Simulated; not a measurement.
Input and command of a calculation (plane waves; scalar-relativistic PAW potentials unless the input names others):

```yaml
crystal:
  lattice:
    - [11.0, 0.0, 0.0]
    - [0.0, 9.3, 0.0]
    - [0.0, 0.0, 3.5811975985]
  atoms:
    - { symbol: "Y", position: [0.45551136, 0.5, 0.0], spin: 1.5 }
    - { symbol: "N", position: [0.54448864, 0.5, 0.5], spin: 0.5 }
basis:
  ecutwfc: 420
kpoints:
  mp_grid: { grid: [1, 1, 28] }
hamiltonian:
  xc: pbesol
scf:
  occupations: { method: gaussian, width: 0.05 }
  NELM: 400
  max_iter: 100
output:
  forces: true
  eigenvalues: true
  stress: true
magnetization:
  spin_polarized: true
```

```bash
dft run input.yaml --threads 2 --pin off --max-ram 5120MiB --backend cpu --events-out ev --progress --plain --runs-dir out
```

Problem. What is wrong with this input?

Solution. The program refuses it, because of a keyword of another program (scf.NELM: not typed → 400). Without that key it is accepted.

Abridged log:
```
Error: YAML parse error: error: line 17 column 3: unknown field `NELM`, expected one of max_iter, algorithm, n_extra_bands, self_checks, convergence, lower_state_search, omitted_lower_state_checks, lower_solution_reach, mixing, occupations, eigensolver, initial_density, exx
  --> <input>:17:3
   |
15 | scf:
16 |   occupations: { method: gaussian, width: 0.05 }
17 |   NELM: 400
   |   ^ unknown field `NELM`, expected one of max_iter, algorithm, n_extra_bands, self_checks, convergence, lower_state_search, omitted_lower_state_checks, lower_solution_reach, mixing, occupations, eigensolver, initial_density, exx
18 |   max_iter: 100
19 | output:
   |
```